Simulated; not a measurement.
Input and command of a calculation (plane waves; scalar-relativistic PAW potentials unless the input names others):

```yaml
crystal:
  lattice:
    - [-2.4379841927, 2.4379841927, 3.6499987014]
    - [2.4379841927, -2.4379841927, 3.6499987014]
    - [2.4379841927, 2.4379841927, -3.6499987014]
  atoms:
    - { symbol: Si, position: [0.0, 0.0, 0.0] }
    - { symbol: Si, position: [0.75, 0.25, 0.5] }
    - { symbol: O, position: [0.9836993005, 0.625, 0.8586993005] }
    - { symbol: O, position: [0.375, 0.2336993005, 0.3586993005] }
    - { symbol: O, position: [0.7663006995, 0.125, 0.1413006995] }
    - { symbol: O, position: [0.875, 0.0163006995, 0.6413006995] }
basis:
  ecutwfc: 500
kpoints:
  mp_grid: { grid: [8, 8, 8] }
hamiltonian:
  xc: r2scan
scf:
  occupations: { method: gaussian, width: 0.02 }
  mixing: { algorithm: broyden, beta: 1.5, ndim: 1, preconditioner: none }
  max_iter: 60
output:
  forces: true
  eigenvalues: true
  stress: true
```

```bash
dft run input.yaml --threads 1 --pin off --max-ram 2560MiB --backend cpu --events-out ev --progress --plain --runs-dir out
```

Q: What will the program do with this input?

A: The program refuses it, because of mixing far too strong (scf.mixing: not typed → {"algorithm": "broyden", "beta": 1.5, "ndim": 1, "preconditioner": "none"}). Without that key it is accepted.

Abridged log:
```
Error: invalid value for `scf.mixing.beta`: must be finite and in (0, 1]; got 1.5
```